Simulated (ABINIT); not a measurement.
# TaSe2 (R3m) in ABINIT: single point with BLYP

Aim: the single point of TaSe2 with BLYP.

Program: ABINIT 10.8.3 (patched build). These are calculated values, not measurements. Logs are shortened: lines on timing, memory, paths and dates and some standing lists are left out, and cuts for length are marked. The log counts tension as positive stress, the text compression.

## 1. The crystal as given

The structure is trigonal, space group R3m (No. 160). Conventional cell: a = 3.472 Å, b = 3.472 Å, c = 20.218 Å, α = 90.00°, β = 90.00°, γ = 120.00°. Around Ta (site symmetry 3m) lie 6 Se at 2.60 to 2.61 Å. Se (site symmetry 3m) is surrounded by 3 Ta at 2.61 Å. Se (site symmetry 3m) has 3 Ta at 2.60 Å as nearest neighbours.

Measurements of this composition are mostly on another form, of space group No. 194.

## 2. Single point, BLYP

File run.abi:

```
# Pseudopotentials
pp_dirpath "./"
pseudos "Ta.upf, Se.upf"

# Structure
acell 3*1.0
rprim
     3.2803832566     1.8939301562    12.7353705548
    -3.2803832566     1.8939301562    12.7353705548
     0.0000000000    -3.7878603124    12.7353705548
ntypat 2
znucl 73 34
natom 3
typat 1 2 2
xred
     0.9999379300     0.9999379300     0.9999379300
     0.5841710600     0.5841710600     0.5841710600
     0.7488910100     0.7488910100     0.7488910100

# Plane-wave basis
ecut 40.0

# k points
kptopt 1
ngkpt 7 7 7
nshiftk 1
shiftk 0.0 0.0 0.0

# Exchange and correlation
ixc -106131

# Bands and occupations
nband 27
occopt 3
tsmear 0.00183747

# SCF cycle
nstep 100
tolvrs 1.0e-10

# Output
iomode 3
prtwf 0
prtden 0
prteig 0
prtebands 0
enunit 1
```

Potentials or basis: PseudoDojo NC SR PBE v0.4.1 standard.

Launch:

```
> mpirun --bind-to none -np 4 abinit run.abi > log 2>&1
```

run.abo:

```text
.Version 10.8.3 of ABINIT
 Symmetries : space group R3 m (#160); Bravais hR (rhombohedral)
================================================================================
 Values of the parameters that define the memory need of the present run
     intxc =       0    ionmov =       0      iscf =       7    lmnmax =       8
     lnmax =       8     mgfft =      80  mpssoang =       4    mqgrid =    3001
     natom =       3  nloc_mem =       1    nspden =       1   nspinor =       1
    nsppol =       1      nsym =       6    n1xccc =    2501    ntypat =       2
    occopt =       3   xclevel =       2
       mpw =        5766          nfft =      512000          nkpt =          44
================================================================================
================================================================================

--------------------------------------------------------------------------------
------------- Echo of variables that govern the present computation ------------
--------------------------------------------------------------------------------
 -outvars: echo values of preprocessed input variables --------
            acell      1.0000000000E+00  1.0000000000E+00  1.0000000000E+00 Bohr
              amu      1.80947900E+02  7.89600000E+01
             ecut      4.00000000E+01 Hartree
           enunit           1
              ixc     -106131
         kptrlatt        7    0    0      0    7    0      0    0    7
          kptrlen      4.59253656E+01
            natom           3
            nband          27
            ngfft          80      80      80
             nkpt          44
            nstep         100
             nsym           6
           ntypat           2
           occopt           3
           prtden           0
        prtebands           0
           prteig           0
            prtwf           0
            rprim      3.2803832566E+00  1.8939301562E+00  1.2735370555E+01
                      -3.2803832566E+00  1.8939301562E+00  1.2735370555E+01
                       0.0000000000E+00 -3.7878603124E+00  1.2735370555E+01
          spgroup         160
           tolvrs      1.00000000E-10
           tsmear      1.83747000E-03 Hartree
            typat      1  2  2
           xangst     -2.3251256400E-16 -1.1689767925E-16  2.0216548677E+01
                      -2.6244893843E-17  1.1556358788E-17  1.1810655758E+01
                      -1.1370536737E-16 -8.8518549726E-18  1.5140931355E+01
            xcart     -4.3938506679E-16 -2.2090459853E-16  3.8203740211E+01
                      -4.9595661567E-17  2.1838353122E-17  2.2318904749E+01
                      -2.1487200337E-16 -1.6727581605E-17  2.8612213553E+01
             xred      9.9993793000E-01  9.9993793000E-01  9.9993793000E-01
                       5.8417106000E-01  5.8417106000E-01  5.8417106000E-01
                       7.4889101000E-01  7.4889101000E-01  7.4889101000E-01
            znucl       73.00000   34.00000

================================================================================

 chkinp: Checking input parameters for consistency.

================================================================================
== DATASET  1 ==================================================================

--- !DatasetInfo
iteration_state: {dtset: 1, }
dimensions: {natom: 3, nkpt: 44, mband: 27, nsppol: 1, nspinor: 1, nspden: 1, mpw: 5766, }
cutoff_energies: {ecut:  40.0, pawecutdg:  -1.0, }
electrons: {nelect:   4.50000000E+01, charge:   0.00000000E+00, occopt:   3.00000000E+00, tsmear:   1.83747000E-03, }
meta: {optdriver: 0, ionmov: 0, optcell: 0, iscf: 7, paral_kgb: 0, }
...

 Real(R)+Recip(G) space primitive vectors, cartesian coordinates (Bohr,Bohr^-1):
 R(1)=  3.2803833  1.8939302 12.7353706  G(1)=  0.1524212  0.0880004  0.0261738
 R(2)= -3.2803833  1.8939302 12.7353706  G(2)= -0.1524212  0.0880004  0.0261738
 R(3)=  0.0000000 -3.7878603 12.7353706  G(3)=  0.0000000 -0.1760009  0.0261738
 Unit cell volume ucvol=  4.7473514E+02 bohr^3
 Angles (23,13,12)=  2.85872796E+01  2.85872796E+01  2.85872796E+01 degrees

 getcut: wavevector=  0.0000  0.0000  0.0000  ngfft=  80  80  80
         ecut(hartree)=     40.000   => boxcut(ratio)=   2.11489

--- Pseudopotential description ------------------------------------------------
- pspini: atom type   1  psp file is ./Ta.upf
12 -101130 3 -1 1450                          pspcod,pspxc,lmax,lloc,mmax
     nproj     2     2     2     2

- pspini: atom type   2  psp file is ./Se.upf
12 -101130 2 -1 1214                          pspcod,pspxc,lmax,lloc,mmax
     nproj     2     2     2     0

   3.63387531E+03                                ecore*ucvol(ha*bohr**3)
--------------------------------------------------------------------------------

================================================================================

--- !BeginCycle
iteration_state: {dtset: 1, }
solver: {iscf: 7, nstep: 100, nline: 4, wfoptalg: 0, }
tolerances: {tolvrs: 1.00E-10, }
...

     iter   Etot(hartree)      deltaE(h)  residm     vres2
 ETOT  1  -305.57714587892    -3.056E+02 2.126E+00 1.696E+02
 ETOT  2  -307.21215130915    -1.635E+00 6.729E-02 1.465E+02
 ETOT  3  -307.21439588605    -2.245E-03 2.192E-02 1.751E+02
 ETOT  4  -307.21509215377    -6.963E-04 5.792E-03 2.657E+01
 ETOT  5  -307.21567163217    -5.795E-04 7.268E-03 7.430E+00
 ETOT  6  -307.21576845042    -9.682E-05 8.129E-03 1.534E-01
 ETOT  7  -307.21577238753    -3.937E-06 5.980E-03 2.138E-03
 ETOT  8  -307.21577245121    -6.369E-08 2.408E-03 5.515E-04
 ETOT  9  -307.21577245939    -8.174E-09 1.115E-03 6.696E-06
 ETOT 10  -307.21577245945    -6.816E-11 6.260E-04 8.588E-07
 ETOT 11  -307.21577245947    -1.063E-11 2.709E-04 2.098E-08
 ETOT 12  -307.21577245946     8.527E-12 1.855E-04 6.751E-10
 ETOT 13  -307.21577245947    -1.376E-11 7.880E-05 1.327E-10
 ETOT 14  -307.21577245947     3.638E-12 5.255E-05 6.528E-12

 At SCF step   14       vres2   =  6.53E-12 < tolvrs=  1.00E-10 =>converged.

 Cartesian components of stress tensor (hartree/bohr^3)
  sigma(1 1)= -1.81683129E-04  sigma(3 2)=  0.00000000E+00
  sigma(2 2)= -1.81683128E-04  sigma(3 1)=  0.00000000E+00
  sigma(3 3)= -1.54407150E-04  sigma(2 1)=  0.00000000E+00

--- !ResultsGS
iteration_state: {dtset: 1, }
comment   : Summary of ground state results
lattice_vectors:
- [  3.2803833,   1.8939302,  12.7353706, ]
- [ -3.2803833,   1.8939302,  12.7353706, ]
- [  0.0000000,  -3.7878603,  12.7353706, ]
lattice_lengths: [  13.28674,   13.28674,   13.28674, ]
lattice_angles: [ 28.587,  28.587,  28.587, ] # degrees, (23, 13, 12)
lattice_volume:   4.7473514E+02
convergence: {deltae:  3.638E-12, res2:  6.528E-12, residm:  5.255E-05, diffor: null, }
etotal    :  -3.07215772E+02
entropy   :   0.00000000E+00
fermie    :   2.27625348E-01
cartesian_stress_tensor: # hartree/bohr^3
- [ -1.81683129E-04,   0.00000000E+00,   0.00000000E+00, ]
- [  0.00000000E+00,  -1.81683128E-04,   0.00000000E+00, ]
- [  0.00000000E+00,   0.00000000E+00,  -1.54407150E-04, ]
pressure_GPa:   5.0778E+00
xred      :
- [  9.9994E-01,   9.9994E-01,   9.9994E-01, Ta]
- [  5.8417E-01,   5.8417E-01,   5.8417E-01, Se]
- [  7.4889E-01,   7.4889E-01,   7.4889E-01, Se]
cartesian_forces: # hartree/bohr
- [ -2.15632627E-19,  -8.13250508E-19,  -1.54985123E-04, ]
- [  5.94269321E-20,   7.81693581E-19,  -7.30097279E-03, ]
- [  1.56205695E-19,   3.15569268E-20,   7.45595791E-03, ]
force_length_stats: {min:   1.54985123E-04, max:   7.45595791E-03, mean:   4.97063861E-03, }
...

 Integrated electronic density in atomic spheres:
 ------------------------------------------------
 Atom  Sphere_radius  Integrated_density
    1        2.00000          9.21526401
    2        2.00000         13.31350948
    3        2.00000         13.31724545
================================================================================

 ----iterations are completed or convergence reached----

 Mean square residual over all n,k,spin=   14.271E-08; max=  52.553E-06
 reduced coordinates (array xred) for    3 atoms
       0.999937930000      0.999937930000      0.999937930000
       0.584171060000      0.584171060000      0.584171060000
       0.748891010000      0.748891010000      0.748891010000
 rms dE/dt=  7.6737E-02; max dE/dt=  9.2981E-02; dE/dt below (all hartree)
    1       0.001974106123      0.001974106123      0.001974106123
    2       0.092980907007      0.092980907007      0.092980907007
    3      -0.094954073684     -0.094954073684     -0.094954073684

 cartesian coordinates (angstrom) at end:
    1     -0.00000000000000    -0.00000000000000    20.21654867723054
    2     -0.00000000000000     0.00000000000000    11.81065575772225
    3     -0.00000000000000    -0.00000000000000    15.14093135521457

 cartesian forces (hartree/bohr) at end:
    1     -0.00000000000000    -0.00000000000000    -0.00015498512321
    2      0.00000000000000     0.00000000000000    -0.00730097278741
    3      0.00000000000000     0.00000000000000     0.00745595791062
 frms,max,avg= 3.4788174E-03 7.4559579E-03   0.000E+00  0.000E+00 -2.459E-08 h/b

 cartesian forces (eV/Angstrom) at end:
    1     -0.00000000000000    -0.00000000000000    -0.00796965546911
    2      0.00000000000000     0.00000000000000    -0.37543111557159
    3      0.00000000000000     0.00000000000000     0.38340077104069
 frms,max,avg= 1.7888798E-01 3.8340077E-01   0.000E+00  0.000E+00 -1.264E-06 e/A
 length scales=  1.000000000000  1.000000000000  1.000000000000 bohr
              =  0.529177210544  0.529177210544  0.529177210544 angstroms
 Fermi (or HOMO) energy (eV) =   6.19400   Average Vxc (eV)=  -9.98603
 Eigenvalues (   eV  ) for nkpt=  44  k points:
 kpt#   1, nband= 27, wtk=  0.00292, kpt=  0.0000  0.0000  0.0000 (reduced coord)
 -62.05131  -40.74355  -40.74355  -40.73794  -40.73794  -40.71362  -40.71362  -40.70844
 -40.70844  -40.70119  -40.69576  -28.49401  -28.44590  -28.44590   -7.94233   -6.58849
   0.47258    4.18229    4.18229    5.18213    5.18213    5.66505    6.62304    9.25868
   9.25868    9.44479    9.44480
 prteigrs : prtvol=0 or 1, do not print more k-points.

--- !EnergyTerms
iteration_state     : {dtset: 1, }
comment             : Components of total free energy in Hartree
kinetic             :  1.73631649602047E+02
hartree             :  9.03774407419778E+01
xc                  : -6.27915251058847E+01
Ewald energy        : -1.65223640458530E+02
psp_core            :  7.65453192262444E+00
local_psp           : -2.49672290844096E+02
non_local_psp       : -1.01191158963278E+02
internal            : -3.07214993105140E+02
'-kT*entropy'       : -7.79354327152617E-04
total_energy        : -3.07215772459467E+02
total_energy_eV     : -8.35976704525197E+03
band_energy         : -4.00698684741128E+01
...

 Cartesian components of stress tensor (hartree/bohr^3)
  sigma(1 1)= -1.81683129E-04  sigma(3 2)=  0.00000000E+00
  sigma(2 2)= -1.81683128E-04  sigma(3 1)=  0.00000000E+00
  sigma(3 3)= -1.54407150E-04  sigma(2 1)=  0.00000000E+00

-Cartesian components of stress tensor (GPa)         [Pressure=  5.0778E+00 GPa]
- sigma(1 1)= -5.34530220E+00  sigma(3 2)=  0.00000000E+00
- sigma(2 2)= -5.34530218E+00  sigma(3 1)=  0.00000000E+00
- sigma(3 3)= -4.54281518E+00  sigma(2 1)=  0.00000000E+00

== END DATASET(S) ==============================================================
================================================================================

 -outvars: echo values of variables after computation  --------
            acell      1.0000000000E+00  1.0000000000E+00  1.0000000000E+00 Bohr
           etotal     -3.0721577246E+02
            fcart     -2.1563262704E-19 -8.1325050824E-19 -1.5498512321E-04
                       5.9426932070E-20  7.8169358141E-19 -7.3009727874E-03
                       1.5620569497E-19  3.1556926832E-20  7.4559579106E-03
            rprim      3.2803832566E+00  1.8939301562E+00  1.2735370555E+01
                      -3.2803832566E+00  1.8939301562E+00  1.2735370555E+01
                       0.0000000000E+00 -3.7878603124E+00  1.2735370555E+01
           strten     -1.8168312895E-04 -1.8168312822E-04 -1.5440714963E-04
                       0.0000000000E+00  0.0000000000E+00  0.0000000000E+00
           xangst     -2.3251256400E-16 -1.1689767925E-16  2.0216548677E+01
                      -2.6244893843E-17  1.1556358788E-17  1.1810655758E+01
                      -1.1370536737E-16 -8.8518549726E-18  1.5140931355E+01
             xred      9.9993793000E-01  9.9993793000E-01  9.9993793000E-01
                       5.8417106000E-01  5.8417106000E-01  5.8417106000E-01
                       7.4889101000E-01  7.4889101000E-01  7.4889101000E-01
 Calculation completed.
```

Run time: 6.6 min. Hardware: 4 MPI ranks of Arm Neoverse N1, shared host; peak memory 1 GiB.

What came out:

```yaml
Free_energy: -8359.7670 eV
Pressure: 5.1 GPa
Largest_force: 0.383 eV/Å
Band_gap_on_the_k_mesh: none (metal or under the smearing width)
Valence_electrons_inside_the_program's_atomic_spheres: Ta 9.22; Se 13.31, 13.32
```

Forces on the atoms (eV/Å):
```
Ta   0.000  0.000 -0.008
Se   0.000  0.000 -0.375
Se   0.000  0.000  0.383
```

Stress tensor (GPa, compression positive):
```
5.35 0.00 0.00
0.00 5.35 0.00
0.00 0.00 4.54
```

Caveat: the potentials were made for another functional, which shifts forces and pressure. The run has no spin-orbit coupling, so splittings on Ta are missing.
